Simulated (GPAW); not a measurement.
Write an ASE script for GPAW 26.7.0 that does the following.

| Item | Value |
| --- | --- |
| Task | equation of state |
| Functional | LDA |
| Potentials or basis | the program's PAW data sets (release 1.2.1) made for this functional |
| Cutoff | 800 eV |
| Basis | pw |
| k mesh | 6 × 6 × 6 |
| Occupations | fermi-dirac, width 0.05 eV |
| Spin | collinear spin, ferromagnetic start |
| Starting moments | [7.0, 0.0, 0.0, 0.0, 0.0] μB |
| Maxiter | 150 |
| Eos scales | [0.94, 0.96, 0.98, 1.0, 1.02, 1.04, 1.06] |

The system is GdAlO3.

```
Gd Al O
1.0
     3.73533    0.00000    0.00000
     0.00000    3.73533    0.00000
     0.00000    0.00000    3.73533
Gd Al O
1 1 3
Direct
  0.00000 0.00000 0.00000
  0.50000 0.50000 0.50000
  0.50000 0.50000 0.00000
  0.50000 0.00000 0.50000
  0.00000 0.50000 0.50000
```

The cell comes from a database or a generator and needn't be the stable form of this composition.

These files were run (other wordings do the same):

run.py

```python
from ase import Atoms
from ase.eos import EquationOfState
from ase.io import Trajectory
from ase.units import GPa
from gpaw import GPAW, PW

atoms = Atoms(['Gd', 'Al', 'O', 'O', 'O'],
              cell=[[3.735328, 0.0, 0.0],
                    [0.0, 3.735328, 0.0],
                    [0.0, 0.0, 3.735328]],
              scaled_positions=[[0.0, 0.0, 0.0],
                                [0.5, 0.5, 0.5],
                                [0.5, 0.5, 0.0],
                                [0.5, 0.0, 0.5],
                                [0.0, 0.5, 0.5]],
              pbc=True)
atoms.set_initial_magnetic_moments([7.0, 0.0, 0.0, 0.0, 0.0])

traj = Trajectory('eos.traj', 'w')
volumes, energies = [], []
for x in [0.94, 0.96, 0.98, 1.0, 1.02, 1.04, 1.06]:
    a = atoms.copy()
    a.set_cell(atoms.cell * x**(1 / 3), scale_atoms=True)
    calc = GPAW(mode=PW(800),
                xc='LDA',
                kpts={'size': (6, 6, 6), 'gamma': True},
                occupations={'name': 'fermi-dirac', 'width': 0.05},
                nbands=38,
                convergence={'density': 1e-05, 'energy': 1e-05},
                maxiter=150,
                txt=f'eos-{x:.2f}.txt')
    a.calc = calc
    energies.append(a.get_potential_energy(force_consistent=True))
    volumes.append(a.get_volume())
    p = -a.get_stress()[:3].mean() / GPa
    calc.write(f'eos-{x:.2f}.gpw')
    traj.write(a)
    print(f'{x:.2f} {volumes[-1]:10.4f} A^3 {energies[-1]:14.6f} eV {p:9.3f} GPa', flush=True)

v0, e0, B = EquationOfState(volumes, energies, eos='birchmurnaghan').fit()
print(f'V0 = {v0:.4f} A^3, E0 = {e0:.6f} eV, B0 = {B / GPa:.2f} GPa')
```

Potentials or basis: the program's PAW data sets (release 1.2.1) made for this functional, pw.

Command:

```bash
$ OMP_NUM_THREADS=1 python run.py
```

Results of the run:

```
Equilibrium volume                      : 9.90 Å³/atom
Bulk modulus                            : 233 GPa
Pressure derivative of the bulk modulus : 4.3
```

Caveat: one-centre terms of the f shell are cut off; without U or exact exchange the f levels are misplaced, which can close gaps and shift moments and volumes.

It took 12 min on 1 thread of Arm Neoverse V2, with other jobs on the host, peak memory 0.69 GiB.
